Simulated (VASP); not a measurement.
Here is a VASP 6.6.1 calculation.

File INCAR:

```
ALGO = Fast
EDIFF = 1E-6
ENCUT = 520
GGA = PE
ISIF = 2
ISMEAR = -1
LASPH = True
LCHARG = False
LREAL = False
LWAVE = False
NBANDS = 94
NELM = 100
PREC = Accurate
SIGMA = 0.02
```

KPOINTS

```
Automatic mesh
0
Gamma
  2 2 1
  0.5 0.5 0
```

Contents of POSCAR:

```
SnS
1.0
    0.0000000000     -4.0500000000     -4.2420000000
    0.0000000000     -4.0500000000      4.2420000000
  -11.3200000000      0.0000000000      0.0000000000
Sn S
8 8
Direct
    0.3399285225      0.4159443170      0.8708748233
    0.8224933644      0.9154634257      0.8682287102
    0.8146054407      0.4184651766      0.6245866608
    0.3286188229      0.9122722882      0.6282128975
    0.1621949173      0.5827357000      0.3744492049
    0.6900033078      0.0933668156      0.3662833922
    0.6725162535      0.5697175736      0.1273518551
    0.1561821230      0.0833862720      0.1381664311
    0.1464489594      0.6016394356      0.1422433746
    0.6386004524      0.0915101648      0.1430671378
    0.6728913914      0.6256167568      0.3592807420
    0.1742881588      0.1041271498      0.3631833922
    0.3617821037      0.4025114766      0.6459181979
    0.8502010365      0.9081614326      0.6376101590
    0.8679884364      0.3884120574      0.8585085689
    0.3376287515      0.9100448288      0.8570235866
```

Potentials or basis: VASP PAW PBE potentials, release 64 (Sn_d, S).

Launch:

```console
$ cat potpaw_PBE.64/Sn_d/POTCAR potpaw_PBE.64/S/POTCAR > POTCAR
$ mpirun -np 1 vasp_std > vasp.out
```

What does it give for the pressure?

1.4 GPa.

What does it give for the largest force?

0.841 eV/Å.

Predict the band gap on the k mesh.

1.52 eV, indirect (least direct gap 1.59 eV).

Forces on the atoms (eV/Å):
```
Sn  -0.254  0.106  0.064
Sn   0.074 -0.158 -0.047
Sn  -0.259 -0.180 -0.172
Sn  -0.067 -0.068  0.038
Sn   0.198 -0.218 -0.037
Sn  -0.395  0.211  0.061
Sn  -0.078 -0.024  0.140
Sn   0.369 -0.058 -0.115
S    0.270  0.050  0.035
S    0.819 -0.162  0.101
S   -0.376  0.254  0.006
S   -0.606  0.020  0.271
S    0.823  0.115 -0.004
S    0.319  0.103 -0.131
S   -0.285  0.052  0.091
S   -0.554 -0.041 -0.301
```

Caveat: the k mesh is coarse (spacing up to 0.56 Å⁻¹), so the values aren't converged; spin-orbit coupling is left out, which moves the levels of the heavy elements. A k mesh can miss the band edges.

The PBE single point behind this (16 atoms in its input) took 85 s (wall time) on one MPI rank of Intel Xeon 6975P-C (Granite Rapids). The host was shared with other jobs.
